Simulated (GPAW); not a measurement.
Here is a GPAW 26.7.0 calculation.

Contents of run.py:

```python
from ase.filters import FrechetCellFilter
from ase.io import write
from ase.optimize import FIRE
from ase.spacegroup import crystal
from gpaw import GPAW, PW, setup_paths

setup_paths.insert(0, '.')

# Cd 2b
# S 2b
atoms = crystal(['Cd', 'S'],
                basis=[[0.6666666667, 0.3333333333, 0.5],
                       [0.6666666667, 0.3333333333, 0.875]],
                spacegroup=186, setting=1,  # P6_3mc
                cellpar=[4.15, 4.15, 6.737, 90.0, 90.0, 120.0],
                primitive_cell=True)

calc = GPAW(mode=PW(600),
            xc='AM05',
            kpts={'size': (5, 5, 3), 'gamma': True},
            occupations={'name': 'fermi-dirac', 'width': 0.05},
            nbands=31,
            convergence={'density': 1e-06, 'energy': 1e-06, 'eigenstates': 1e-10},
            maxiter=150,
            txt='gpaw.txt')
atoms.calc = calc
opt = FIRE(FrechetCellFilter(atoms), trajectory='relax.traj', logfile='-')
done = opt.run(fmax=0.02, steps=100)
calc.write('gs.gpw')
write('result.traj', atoms)
print('Converged:', done)
print('Cell:', atoms.cell.cellpar().round(4))
print('Volume:', round(atoms.get_volume(), 4))
print(atoms.get_scaled_positions().round(5))
```

Potentials or basis: PAW data sets generated in the run's folder for this functional, pw.

The run is started by

```console
$ gpaw-setup -f AM05 Cd S
$ OMP_NUM_THREADS=1 python run.py
```

(1) Estimate the relaxed cell.

(2) What does it give for the relaxed volume?

Answers

(1) a = 4.130 Å, b = 4.130 Å, c = 6.720 Å, α = 90.00°, β = 90.00°, γ = 120.00°.

(2) 24.81 Å³/atom.

Caveat: the real-space grid changes only in steps as the cell moves.

The AM05 cell relaxation behind this (4 atoms in its input) took 3 min of wall time on one thread of Intel Xeon Platinum 8488C (Sapphire Rapids). The host was shared with other jobs, which can slow a run.
